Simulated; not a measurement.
Crystal: Si.

```
CELL_PARAMETERS angstrom
3.83132 0.00000 0.00000
-1.91566 3.31802 0.00000
0.00000 0.00000 6.33262
ATOMIC_POSITIONS crystal
Si 0.66667 0.33333 0.93699
Si 0.33333 0.66667 0.43699
Si 0.66667 0.33333 0.56301
Si 0.33333 0.66667 0.06301
```

This isn't the form of Si at room conditions, which is diamond.

Base run:

```yaml
Program: an electronic-structure code
Functional: LDA
Potentials_or_basis: all-electron LAPW, scalar-relativistic
Cutoff: 197 eV (chosen from the basis error)
Basis_error_allowed: 0.002 eV/atom
k_mesh: 8 × 8 × 4
Occupations: fermi-dirac, width 0.05 eV
Spin: no spin polarisation
```

Its results: band gap on the k mesh 0.32 eV, indirect (least direct gap 0.92 eV); pressure -2.1 GPa; largest force 0.015 eV/Å.

Q: After a change of settings the same cell gave: band gap on the k mesh 0.60 eV, indirect (least direct gap 1.36 eV); pressure 0.2 GPa; largest force 0.004 eV/Å. Which change was it?
A. functional from LDA to r2SCAN
B. functional from LDA to PBE
C. functional from LDA to PBEsol

A: A.

r2SCAN gives the wider gap, since meta-GGAs in the generalised Kohn-Sham scheme recover part of the derivative discontinuity.

Wall-clock times with 4 atoms in the input: LDA band structure, 11 s; PBE band structure, 12 s; PBEsol band structure, 12 s; r2SCAN band structure, 13 s. They ran on 2 threads of AMD EPYC 7R43 (Zen 3). Each time covers all that its run computed. The hosts were shared, and the program was a development build.
